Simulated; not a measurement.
CsCa₂Ta₃O₁₀: field gradients at two levels of theory

Cell: a structure deposited in the COD, ions relaxed with PBE at fixed cell.

```cif
data_CsCa2Ta3O10
_symmetry_space_group_name_H-M 'P4/mmm'
_symmetry_Int_Tables_number 123
_cell_length_a 3.8659
_cell_length_b 3.8659
_cell_length_c 15.2538
_cell_angle_alpha 90.000
_cell_angle_beta 90.000
_cell_angle_gamma 90.000
loop_
_atom_site_label
_atom_site_type_symbol
_atom_site_symmetry_multiplicity
_atom_site_Wyckoff_symbol
_atom_site_fract_x
_atom_site_fract_y
_atom_site_fract_z
Cs Cs 1 d 0.5000 0.5000 0.5000
Ca Ca 2 h 0.5000 0.5000 0.1488
Ta4 Ta 1 a 0.0000 0.0000 0.0000
Ta5 Ta 2 g 0.0000 0.0000 0.2814
O7 O 4 i 0.0000 0.5000 0.2520
O11 O 2 g 0.0000 0.0000 0.1288
O13 O 2 g 0.0000 0.0000 0.3986
O15 O 2 f 0.0000 0.5000 0.0000
```

One atom of each set is listed.

First run. Level of theory: DFT, PBE, plane waves and PAW, scalar-relativistic, 420 eV cutoff, Γ-centred 5×5×2 k-points, Fermi–Dirac smearing 0.02 eV.

```json
{"site": "Cs", "V_zz (10²¹ V/m²)": "4.08", "η": "0.00"}
{"site": "Ca", "V_zz (10²¹ V/m²)": "1.21", "η": "0.00"}
{"site": "Ta4", "V_zz (10²¹ V/m²)": "0.52", "η": "0.00"}
{"site": "Ta5", "V_zz (10²¹ V/m²)": "-3.89", "η": "0.00"}
{"site": "O7", "V_zz (10²¹ V/m²)": "-2.78", "η": "1.00"}
{"site": "O11", "V_zz (10²¹ V/m²)": "-0.29", "η": "0.00"}
{"site": "O13", "V_zz (10²¹ V/m²)": "-4.13", "η": "0.00"}
{"site": "O15", "V_zz (10²¹ V/m²)": "0.69", "η": "0.04"}
```

Second run. The same atoms and settings, except that the functional is r2SCAN and the cutoff is 500 eV.

Problem. What does the second run give?

Solution. 

```csv
site,V_zz,η,change of V_zz
Cs,4.84,0.00,+0.76
Ca,1.20,0.00,-0.01
Ta4,0.045,0.00,-0.48
Ta5,-1.93,0.00,+1.96
O7,2.89,0.90,–
O11,-0.19,0.00,+0.10
O13,-4.00,0.00,+0.13
O15,0.64,0.41,-0.05
```

The largest change of V_zz along a kept axis is on Ta5, from -3.89 to -1.93. In per cent, |V_zz| changes by +19 on Cs, -1 on Ca, -91 to -50 on Ta, -7 to -3 on O (all sites that start above 0.5, bar those whose gradient vanishes or changes sign or whose main axis turns by over 40°). Where |V_zz| stays above 0.1 and the axes keep their order, η moves most on O15, from 0.04 to 0.41. On O7 the largest principal value lies along another axis in the second run, so the two V_zz can't be compared directly.

Without spin–orbit coupling the gradients at and beside Ta can be off by some per cent, at some sites by more. With these PAW files V_zz is typically within 2 to 3 % of all-electron values, but misses above 10 % occur on Ta. The database entry as given showed forces above 3 eV/Å or a pressure above 30 GPa, though relaxing it moves no atom far.
For the first run: At this cell the PBE pressure is 7 GPa, so with PBE the cell would grow if it were relaxed.
For the second run: The largest force is 0.6 eV/Å, so the atoms aren't at the calculated equilibrium and relaxing them would move these values.

Of two timed runs behind this (inputs of 16 atoms), the shorter took 60 s of wall time and the longer 74 s, on one thread of Arm Neoverse V1. Launch command: `dft run input.yaml --threads 1 --pin off --max-ram 2560MiB --backend cpu --events-out ev --progress --plain --runs-dir out`. The hosts were shared with other jobs. The program was a development build.
